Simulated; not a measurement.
Space group I4/mmm (No. 139). a = 3.677 Å, b = 3.677 Å, c = 10.883 Å, α = 90.00°, β = 90.00°, γ = 90.00°
```tsv
atom	site	symmetry	x	y	z
Hg	4e	4mm	0.0000	0.0000	0.1161
F	4e	4mm	0.0000	0.0000	0.3120
```

Equation of state of this HgF structure (not necessarily the ground state), with shape and atoms relaxed at each volume where symmetry leaves them free. These are results of an electronic-structure code, DFT PBEsol, scalar-relativistic, plane waves, PAW, not measurements.

Plane waves to 420 eV, a k mesh through Γ of 10×10×10 on the computed 4-atom cell and Gaussian smearing (0.02 eV); no spin polarisation.

```tsv
V (Å³/atom)	E − E(largest V) (meV/atom)	P (GPa)	gap on mesh (eV)
17.290	2.54	2.50	1.28
17.842	-3.52	1.12	1.50
18.393	-5.36	0.01	1.68
18.945	-3.95	-0.81	1.85
19.497	0.00	-1.51	2.00
```

Task: Fit a third-order Birch–Murnaghan equation to E(V).

Result: V0 = 18.41 Å³/atom, B0 = 31 GPa, B0' = 7.5.

Spin-orbit coupling is left out, which matters for the bands of heavy elements.

The gaps are read on the mesh, which can miss the band edges, so they can be too wide.

Cost: 5 runs of about 6.6 core-minutes in all, on Intel Xeon Platinum 8259CL (Skylake/Cascade Lake) (shared hosts).